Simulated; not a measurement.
**Calculated with an electronic-structure code: YBi2IO4, relaxation**

The command:

```bash
dft run input.yaml --threads 2 --pin off --max-ram 3584MiB --backend cpu --events-out ev --progress --plain --runs-dir out
```

Input:

```yaml
crystal:
  lattice:
    - [3.90834, 0.0, 0.0]
    - [0.0, 3.90834, 0.0]
    - [0.0, 0.0, 9.578076]
  atoms:
    - { symbol: Bi, position: [0.5, 0.5, 0.7414] }
    - { symbol: Bi, position: [0.5, 0.5, 0.2586] }
    - { symbol: "Y", position: [0.0, 0.0, 0.0] }
    - { symbol: I, position: [0.0, 0.0, 0.5] }
    - { symbol: O, position: [0.5, 0.0, 0.858] }
    - { symbol: O, position: [0.0, 0.5, 0.858] }
    - { symbol: O, position: [0.5, 0.0, 0.142] }
    - { symbol: O, position: [0.0, 0.5, 0.142] }
  symmetry: { tolerance: 0.0003 }
kpoints:
  mp_grid: { grid: [7, 7, 3], shift: [0, 0, 0] }
magnetization:
  spin_polarized: false
scf:
  occupations: { method: cold, width: 0.0236 }
  lower_state_search: "off"
hamiltonian:
  pseudopotentials: { kind: paw }
  xc: r2scan
basis:
  ecutwfc: 500
  fft_grid_basis: typed
relax:
  max_steps: 60
  cell: { p_target: 0.0 }
  f_tol: 0.03
output:
  forces: true
  stress: true
  eigenvalues: true
  bader: true
  populations: true
  elf: true
  write_potential: true
  volumetric_format: npy
  dos:
    e_range: [-12, 8]
    de: 0.05
    projected: { site_lists: { Bi: [Bi], I: [I], O: [O], "Y": ["Y"] } }
checkpoint:
  read: saved_state
```

Origin of the cell: a database entry, scaled a little.

The saved state is a converged single point of the same cell.

Steps («new basis» is an SCF on plane waves selected anew at the same cell):

```csv
step,ΔF (meV/atom),max force component (eV/Å),P (GPa),volume (Å³),SCF iterations,step was
1,0.0,0.543,-0.05,146.31,6,accepted
2,-0.1,0.568,0.25,148.88,7,accepted
3,-2.5,0.042,-0.07,147.92,6,accepted
4,-2.5,0.053,0.14,147.87,6,rejected
5,-2.6,0.003,0.01,147.97,8,accepted
6,-2.6,0.003,0.01,147.97,6,new basis
```

The starting structure.

Space group P4/mmm (No. 123); the run's cell has a = 3.908 Å, b = 3.908 Å, c = 9.578 Å, α = 90.00°, β = 90.00°, γ = 90.00°. Shortest distances: Bi–O 2.25 Å, O–Y 2.38 Å, O–O 2.72 Å.

The relaxed structure.

Space group P4/mmm (No. 123); the run's cell has a = 3.911 Å, b = 3.911 Å, c = 9.676 Å, α = 90.00°, β = 90.00°, γ = 90.00°. Shortest distances: Bi–O 2.24 Å, O–Y 2.39 Å, O–O 2.75 Å.

```
CELL_PARAMETERS angstrom
3.91052 0.00000 0.00000
0.00000 3.91052 0.00000
0.00000 0.00000 9.67618
ATOMIC_POSITIONS crystal
Bi 0.50000 0.50000 0.74539
Bi 0.50000 0.50000 0.25461
Y 0.00000 0.00000 0.00000
I 0.00000 0.00000 0.50000
O 0.50000 0.00000 0.85810
O 0.00000 0.50000 0.85810
O 0.50000 0.00000 0.14190
O 0.00000 0.50000 0.14190
```

```
Free energy lowered by  : 2.6 meV/atom
Volume change           : 1.14 %
Final pressure          : 0.01 GPa
Relaxation steps listed : 6
```

Caveats: no spin-orbit coupling, though heavy elements are present; the relaxation held the start's symmetry, so the end may be a saddle point.

The run took 100 s of wall time on 2 CPU thread(s) of a shared host, from a saved density.
